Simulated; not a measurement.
# Equilibrium volume of CdTe by functional

Space group F-43m (No. 216). a = 6.564 Å, b = 6.564 Å, c = 6.564 Å, α = 90.00°, β = 90.00°, γ = 90.00°
```
atom  site  symmetry       x       y       z
  Cd    4a      -43m  0.0000  0.0000  0.0000
  Te    4c      -43m  0.2500  0.2500  0.2500
```

The runs use the primitive cell with vectors (0.000, 3.282, 3.282), (3.282, 0.000, 3.282), (3.282, 3.282, 0.000) Å, to which the k mesh refers.

The cell is the one relaxed in the Materials Project (mp-406), not relaxed further here; entries there can be hypothetical.

No spin–orbit coupling, which matters for the heavy atoms here.

All-electron LAPW, scalar-relativistic.

The runs use a Γ-centred 7×7×7 k mesh, Fermi–Dirac smearing of 0.01 eV, basis error target 0.5 meV/atom, no spin polarisation.

With PBEsol, a Birch–Murnaghan fit over five volumes gives V0 = 34.17 Å³/atom, B0 = 41.4 GPa and B0′ = 4.82. At the listed cell (35.36 Å³/atom) the functionals give these pressures:

```json
{"functional": "PBEsol", "P (GPa)": "-1.30"}
{"functional": "LDA", "P (GPa)": "-2.78"}
{"functional": "r²SCAN", "P (GPa)": "-0.12"}
{"functional": "PBE", "P (GPa)": "0.93"}
```

(1) Taking the stiffness at this cell, B = B0 + B0′P = 35.1 GPa, to hold for all functionals, estimate each one's zero-pressure volume for this shape.

(2) A second r²SCAN run at V/V(cell) = 0.96 gives 1.66 GPa. Use both r²SCAN points to improve its estimate.

(3) A second PBE run at V/V(cell) = 0.96 gives 2.71 GPa. Use both PBE points to improve its estimate.

Results:

(1) Murnaghan's form from the cell, V0 = V (1 − B0′P/B)^(−1/B0′), gives LDA 33.06, r²SCAN 35.24, PBE 36.37 Å³/atom, against 34.17 for PBEsol; in length, LDA -1.1 %, r²SCAN +1.0 %, PBE +2.1 % from PBEsol. Each functional's own stiffness differs, by 20 to 30 % at times, and the shifts of volume are uncertain by as much.

(2) The mean modulus over that step is −ΔP/Δln V = 44 GPa. A Murnaghan curve with the same B0′ through both points has B0 = 40 GPa and V0 = 35.25 Å³/atom, which confirms the first estimate of 35.24.

(3) The mean modulus over that step is −ΔP/Δln V = 43 GPa. A Murnaghan curve with the same B0′ through both points has B0 = 35 GPa and V0 = 36.26 Å³/atom, which replaces the first estimate of 36.37.

Time and hardware: 10 timed runs behind this (inputs of 2 atoms) needed 11 to 21 s of wall time each (median 14 s), on one thread of Intel Xeon Platinum 8488C (Sapphire Rapids), where recorded. Launch command of the longest: `dft run input.yaml --threads 1 --pin off --max-ram 2048MiB --backend cpu --events-out ev --progress --plain --runs-dir out`. Some hosts were shared, and the program was a development build.
